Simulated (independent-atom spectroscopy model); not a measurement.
**Electron backscattering and penetration of GdSn₃**

Material: GdSn₃, density 8.369 g/cm³ (from a cell in the Crystallography Open Database). Monte Carlo simulation with 6000 electron tracks, free-atom Dirac elastic cross sections and the Joy-Luo stopping power; no straggling, secondaries or channelling.

Beam tilt 0° from the normal.

```
beam (keV)  backscatter coefficient  mean exit energy / beam energy  depth holding 99 % of tracks (nm)  median deposition depth (nm)  radius holding 90 % of exits (nm)
         5                     0.41                            0.73                                140                            40                                 67
        25                     0.43                            0.75                               1600                           480                                870
        50                     0.43                            0.75                               5200                          1500                               2700
```

Run: 2.3 s of CPU time on 1 thread of Intel(R) Xeon(R) Processor @ 2.60GHz (shared host), peak memory 0.87 GiB.
